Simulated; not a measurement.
# WN2 (P-6m2): the equilibrium volume

Aim: the volume at which the pressure of WN2 (P-6m2) vanishes.

Program: an electronic-structure code. Level of theory: DFT PBEsol, scalar-relativistic, plane waves, PAW. These are calculated values, not measurements.

## (1) The starting structure

The structure is hexagonal, space group P-6m2 (No. 187). Conventional cell: a = 2.916 Å, b = 2.916 Å, c = 3.901 Å, α = 90.00°, β = 90.00°, γ = 120.00°. Around N (site symmetry 3m) lie 1 N at 1.42 Å. Around W (site symmetry -6m2) lie 6 N at 2.09 Å.

As a file:

```cif
data_structure
_symmetry_space_group_name_H-M 'P-6m2'
_symmetry_Int_Tables_number 187
_cell_length_a 2.9164
_cell_length_b 2.9164
_cell_length_c 3.9011
_cell_angle_alpha 90.000
_cell_angle_beta 90.000
_cell_angle_gamma 120.000
_cell_volume 28.74
loop_
_atom_site_label
_atom_site_type_symbol
_atom_site_symmetry_multiplicity
_atom_site_Wyckoff_symbol
_atom_site_fract_x
_atom_site_fract_y
_atom_site_fract_z
_atom_site_occupancy
N1 N 2 g 0.00000 0.00000 0.81825 1
W1 W 1 f 0.66667 0.33333 0.50000 1
```

## (2) Full relaxation

input.yaml reads:

```yaml
crystal:
  lattice:
    - [2.9164117219, 0.0, 0.0]
    - [-1.4582058609, 2.525686639, 0.0]
    - [0.0, 0.0, 3.90110873]
  atoms:
    - { symbol: "N", position: [0.0, 0.0, 0.81824904] }
    - { symbol: "N", position: [0.0, 0.0, 0.18175096] }
    - { symbol: W, position: [0.6666666667, 0.3333333333, 0.5] }
basis:
  ecutwfc: 420
  ecutrho_ratio: 4
kpoints:
  mp_grid: { grid: [14, 14, 10] }
hamiltonian:
  xc: pbesol
scf:
  occupations: { method: gaussian, width: 0.05 }
output:
  forces: true
  stress: true
  eigenvalues: true
relax:
  f_tol: 0.01
  max_steps: 60
  cell: { stress_tol: 0.04 }
```

Command:

```sh
$ dft run input.yaml --threads 8 --pin off --max-ram 15360MiB --backend cpu --events-out ev --progress --plain --runs-dir out
```

Before running it: what results should come out? Wanted: volume; pressure; conventional cell; gap on the mesh.

**Answer**, as computed:

```
         quantity                                                                       value
           volume                                                               9.416 Å³/atom
         pressure                                                                    0.00 GPa
conventional cell  a = 2.896 Å, b = 2.896 Å, c = 3.889 Å, α = 90.00°, β = 90.00°, γ = 120.00°
  gap on the mesh                                                                     1.24 eV
```

From the first run shown, the volume went from 9.58 to 9.42 Å³/atom (-1.7 %) in one relaxation, where the pressure is zero within 0.01 GPa. Spin–orbit coupling is left out, though the cell holds W; in elements this heavy it can shift levels and gaps by tenths of an eV.

These are semilocal Kohn-Sham gaps, which aren't the measured quantity. Such gaps usually fall short of the measured ones.

The PBEsol cell relaxation behind this (3 atoms in its input) took 18 s of wall time on 8 threads of Intel Xeon at 2.5 GHz (Skylake/Cascade Lake), with a peak memory of 0.51 GiB. The host was shared, and the program was a development build.
